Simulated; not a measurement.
Starting structure, Au put near a hollow Al-N-Al site (AlN, P6_3mc (No. 186), (1 0 0) face):

```xyz
25
Lattice="6.2188 0.0000 0.0000 0.0000 4.9788 0.0000 0.0000 0.0000 25.2833" Properties=species:S:1:pos:R:3 pbc="T T T"
Al    3.1094    4.9710    8.5000
Al    0.0000    4.9710    8.5000
N     3.1094    3.0697    8.5000
N     0.0000    3.0697    8.5000
Al    4.6641    2.4816    9.3976
Al    1.5547    2.4816    9.3976
N     4.6641    0.5803    9.3976
N     1.5547    0.5803    9.3976
Al    4.6641    4.9710   11.1928
Al    1.5547    4.9710   11.1928
N     4.6641    3.0697   11.1928
N     1.5547    3.0697   11.1928
Al    0.0000    2.4722   12.0425
Al    3.1094    2.4722   12.0425
N     0.0000    0.5785   12.0648
N     3.1094    0.5785   12.0648
Al    0.0000    5.0006   13.9530
Al    3.1094    5.0006   13.9530
N     0.0000    3.1001   13.8876
N     3.1094    3.1001   13.8876
Al    1.5547    2.3536   14.5227
Al    4.6641    2.3536   14.5227
N     1.5547    0.5970   14.7369
N     4.6641    0.5970   14.7369
Au    0.5782    1.8602   16.8569
```

These are results of DFT PBE+D3(BJ), scalar-relativistic, plane waves, PAW, not measurements. Plane waves to 420 eV, a k mesh through Γ of 5×6×1 on the computed 25-atom cell and Gaussian smearing (0.05 eV); collinear spin. The cell repeats along c with a dipole correction in the vacuum.

Atoms 1, 2, 3, 4, 5, 6, 7, 8, 9, 10, 11, 12 (counted from 1) are held. The cell is fixed. Force threshold 0.02 eV/Å.

```csv
step,E − E_final (eV),largest force (eV/Å)
1,0.350,1.182
2,0.128,0.727
3,0.064,0.138
4,0.057,0.064
5,0.043,0.128
6,0.025,0.136
7,0.009,0.121
8,0.001,0.065
9,0.001,0.076
10,0.000,0.016
11,0.000,0.016
```

Question: What is the final structure?

Answer:
```xyz
25
Lattice="6.2188 0.0000 0.0000 0.0000 4.9788 0.0000 0.0000 0.0000 25.2833" Properties=species:S:1:pos:R:3 pbc="T T T"
Al    3.1094    4.9710    8.5000
Al    0.0000    4.9710    8.5000
N     3.1094    3.0697    8.5000
N     0.0000    3.0697    8.5000
Al    4.6641    2.4816    9.3976
Al    1.5547    2.4816    9.3976
N     4.6641    0.5803    9.3976
N     1.5547    0.5803    9.3976
Al    4.6641    4.9710   11.1928
Al    1.5547    4.9710   11.1928
N     4.6641    3.0697   11.1928
N     1.5547    3.0697   11.1928
Al    0.0018    2.4792   12.0555
Al    3.1076    2.4792   12.0557
N     0.0013    0.5830   12.0655
N     3.1080    0.5829   12.0657
Al   -0.0374    4.9957   13.9241
Al    3.1466    4.9958   13.9244
N    -0.0074    3.1052   13.8846
N     3.1169    3.1051   13.8852
Al    1.5545    2.4568   14.6394
Al    4.6644    2.3722   14.5672
N     1.5545    0.6063   14.6510
N     4.6641    0.6074   14.7448
Au    1.5493    1.4295   16.8282
```

The end is the local minimum or symmetric point that this start leads to. The slab is only 6.3 Å thick, so the energy isn't converged with thickness.

Spin–orbit coupling is left out, which can shift energies with elements as heavy as these.

Cost: 1 run of about 39 core-minutes, on Intel Xeon Platinum 8488C (Sapphire Rapids) (shared hosts).